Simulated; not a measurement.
H2O on a (111) slab of ZrN (Fm-3m (No. 225)), 6 planes, outer planes Zr (top) and N (bottom), 1 a cell of 36.0 Å², relaxed and still whole (its atoms last):

```
CELL_PARAMETERS angstrom
6.44759 0.00000 0.00000
-3.22380 5.58378 0.00000
0.00000 0.00000 25.03885
ATOMIC_POSITIONS crystal
N 0.16667 0.33333 0.31950
N 0.16667 0.83333 0.31950
N 0.66667 0.33333 0.31950
N 0.66667 0.83333 0.31950
Zr 0.33333 0.16667 0.37207
Zr 0.33333 0.66667 0.37207
Zr 0.83333 0.16667 0.37207
Zr 0.83333 0.66667 0.37207
N 0.50000 0.50000 0.42463
N 0.50000 0.00000 0.42463
N 0.00000 0.50000 0.42463
N 0.00000 0.00000 0.42463
Zr 0.66648 0.33297 0.47911
Zr 0.66635 0.83342 0.47918
Zr 0.16679 0.33357 0.47880
Zr 0.16707 0.83341 0.47919
N 0.83314 0.66624 0.53018
N 0.83166 0.16621 0.53012
N 0.33409 0.66817 0.53022
N 0.33462 0.16623 0.53013
Zr 0.00040 0.49880 0.58094
Zr 0.00113 0.00214 0.58079
Zr 0.49860 0.49889 0.58091
Zr 0.49986 0.99962 0.58433
O 0.50777 0.01353 0.67753
H 0.68248 0.11320 0.68283
H 0.44311 0.12203 0.68313
```

Computed with an electronic-structure code, DFT PBE+D3(BJ), scalar-relativistic, plane waves, PAW. Settings: cutoff 420 eV, Γ-centred mesh 4×4×1 on the computed 27-atom cell, Gaussian smearing of 0.10 eV; no spin polarisation. The cell repeats along c with a dipole correction in the vacuum.

It binds with 0.90 eV a molecule against the clean slab and the free molecule (no zero-point or thermal terms); its shortest contact is O–Zr 2.33 Å. Take first-order desorption with no barrier to adsorption, no reaction on the face and an assumed prefactor of 10^13 s⁻¹.

Problem. How long does a molecule stay at 400 K?

Solution. τ = ν⁻¹·exp(E/k_BT) with k_BT = 0.0345 eV: E/k_BT = 26.1, so τ ≈ 2×10^-2 s. At about one hit a site a second (10⁻⁶ mbar) the coverage is near τ × 1 s⁻¹, so a layer needs roughly 5×10^-5 mbar.

Problem. Where does its peak lie in a desorption experiment heated at 5 K/s?

Solution. The peak obeys E/(k_B·T_p²) = (ν/β)·exp(−E/k_BT_p). Solving gives T_p ≈ 340 K (E/k_BT_p = 30.7). An error of 0.1 eV in E moves it by about 38 K, and larger molecules have larger prefactors, which lowers it.

Problem. Is this physisorption or chemisorption?

Solution. The tightest contact, O–Zr 2.33 Å, is 0.97 times the sum of covalent radii, and deformation and lateral interaction add up to +0.04 eV. This is chemisorption.

The molecule may also break up before it leaves, which wasn't tried.

Wall-clock times, where recorded: PBE+D3(BJ) cell relaxation (2 atoms), 3.6 s on 4 threads; PBE+D3(BJ) single point (3 runs, 3 to 27 atoms), 2.6 to 49 s each on 4 threads; PBE+D3(BJ) relaxation (4 runs, 3 to 27 atoms), 55 s to 15 min each on 1 to 4 threads. They ran on Arm Neoverse V1 (where recorded). Launch command of the longest: `dft run input.yaml --threads 4 --pin off --max-ram 10240MiB --backend cpu --events-out ev --progress --plain --runs-dir out`. The times give a sense of scale, and aren't a controlled comparison. Some hosts were shared with other jobs. The program was a development build.
